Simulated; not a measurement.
Relaxation of CsAu

These are results of DFT LDA, scalar-relativistic, plane waves, PAW, not measurements. Run with 420 eV cutoff, 8×8×8 k-mesh, Gaussian smearing of 0.02 eV, no spin polarisation.

What was changed: uniaxial strain along a, with b, c and atoms relaxed: +2.0 %.

Spin–orbit coupling is left out, which can shift energies with elements as heavy as these.

Command:

```bash
dft run input.yaml --threads 1 --pin off --max-ram 2560MiB --backend cpu --events-out ev --progress --plain --runs-dir out
```

Input:

```yaml
crystal:
  lattice:
    - [4.1281177936, 0.0, 0.0]
    - [0.0, 4.026938436, 0.0]
    - [0.0, 0.0, 4.026938436]
  atoms:
    - { symbol: Cs, position: [0.5, 0.5, 0.5] }
    - { symbol: Au, position: [0.0, 0.0, 0.0] }
basis:
  ecutwfc: 420
kpoints:
  mp_grid: { grid: [8, 8, 8] }
hamiltonian:
  xc: lda
scf:
  occupations: { method: gaussian, width: 0.02 }
output:
  forces: true
  stress: true
  eigenvalues: true
relax:
  adjacent_minimum: "off"
  f_tol: 0.008
  max_steps: 40
  cell: { stress_tol: 0.015, fix: [a, angles] }
```

F is the free energy. Steps run on the plane waves of an earlier cell, but the last one, and at times one on the way, on a freshly chosen basis, so a repeated geometry can differ a little in energy. The held parts of the cell keep their stress, so P needn't end at zero.

Steps:

```tsv
step	F − F(1) (eV)	largest force component (eV/Å)	V (Å³/atom)	P (GPa)
1	0.0000	0.000	33.471	-0.24
2	-0.0002	0.000	33.368	-0.18
3	-0.0003	0.000	33.217	-0.09
4	-0.0003	0.000	33.217	-0.09
```

Relaxed structure:

```cif
data_structure
_symmetry_space_group_name_H-M 'P 1'
_symmetry_Int_Tables_number 1
_cell_length_a 4.1281
_cell_length_b 4.0116
_cell_length_c 4.0116
_cell_angle_alpha 90.000
_cell_angle_beta 90.000
_cell_angle_gamma 90.000
_cell_volume 66.43
loop_
_atom_site_label
_atom_site_type_symbol
_atom_site_fract_x
_atom_site_fract_y
_atom_site_fract_z
_atom_site_occupancy
Cs1 Cs 0.50000 0.50000 0.50000 1
Au1 Au 0.00000 0.00000 0.00000 1
```

The structure is tetragonal, space group P4/mmm (No. 123). The conventional cell has a = 4.012 Å, b = 4.012 Å, c = 4.128 Å, α = 90.00°, β = 90.00°, γ = 90.00°. Cs (site symmetry 4/mmm) has 8 Au at 3.51 Å and 6 Cs at 4.01 to 4.13 Å as nearest neighbours. Au (site symmetry 4/mmm) has 8 Cs at 3.51 Å and 6 Au at 4.01 to 4.13 Å as nearest neighbours.

The run converged. Time: 9.4 s on 1 thread of Intel(R) Xeon(R) 6975P-C (Granite Rapids) (shared host), peak memory 0.42 GiB.